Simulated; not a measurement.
**AlGaP₂: course of a relaxation**

All numbers below come from DFT PBE, scalar-relativistic, plane waves, PAW. Settings: 420 eV cutoff, 12×12×12 k-mesh, Gaussian smearing of 0.02 eV, no spin polarisation.

What was changed in AlGaAs2: As → P on all its sites, cell and atoms relaxed.

Command:

```bash
dft run input.yaml --threads 1 --pin off --max-ram 2560MiB --backend cpu --events-out ev --progress --plain --runs-dir out
```

Input:

```yaml
crystal:
  lattice:
    - [1.9612714874, 1.1323406212, 6.4040918364]
    - [-1.9612714874, 1.1323406212, 6.4040918364]
    - [0.0, -2.2646812424, 6.4040918364]
  atoms:
    - { symbol: Al, position: [0.9997345872, 0.9997345872, 0.9997345872] }
    - { symbol: Ga, position: [0.5001661656, 0.5001661656, 0.5001661656] }
    - { symbol: P, position: [0.124638629, 0.124638629, 0.124638629] }
    - { symbol: P, position: [0.6254616181, 0.6254616181, 0.6254616181] }
basis:
  ecutwfc: 420
kpoints:
  mp_grid: { grid: [12, 12, 12] }
hamiltonian:
  xc: pbe
scf:
  occupations: { method: gaussian, width: 0.02 }
output:
  forces: true
  stress: true
  eigenvalues: true
relax:
  adjacent_minimum: "off"
  f_tol: 0.01
  max_steps: 60
  cell: { stress_tol: 0.1 }
```

F is the free energy. Steps run on the plane waves of an earlier cell, but the last one, and at times one on the way, on a freshly chosen basis, so a repeated geometry can differ a little in energy.

Steps:

```
step F − F(1) (eV) largest force component (eV/Å) V (Å³/atom) P (GPa)
   1         0.0000                           0.020       21.334    -1.61
   2        -0.0090                           0.003       20.988    -0.38
   3        -0.0096                           0.002       20.883     0.01
   4        -0.0093                           0.002       20.883     0.01
```

Relaxed structure:

```xyz
4
Lattice="1.9473 1.1243 6.3589 -1.9473 1.1243 6.3589 0.0000 -2.2486 6.3589" Properties=species:S:1:pos:R:3 pbc="T T T"
Al    0.0000    0.0000   19.0733
Ga    0.0000    0.0000    9.5401
P     0.0000    0.0000    2.3796
P     0.0000    0.0000   11.9296
```

The structure is trigonal, space group R3m (No. 160). The conventional cell has a = 3.895 Å, b = 3.895 Å, c = 19.077 Å, α = 90.00°, β = 90.00°, γ = 120.00°. Al (site symmetry 3m) has 4 P at 2.38 Å as nearest neighbours. Around Ga (site symmetry 3m) lie 4 P at 2.39 Å. P (site symmetry 3m) is surrounded by 1 Al at 2.38 Å and 3 Ga at 2.39 Å. P (site symmetry 3m) is surrounded by 3 Al at 2.38 Å and 1 Ga at 2.39 Å.

The run converged. It took 2.3 min on 1 thread of Arm Neoverse V1, with other jobs on the host, peak memory 0.59 GiB.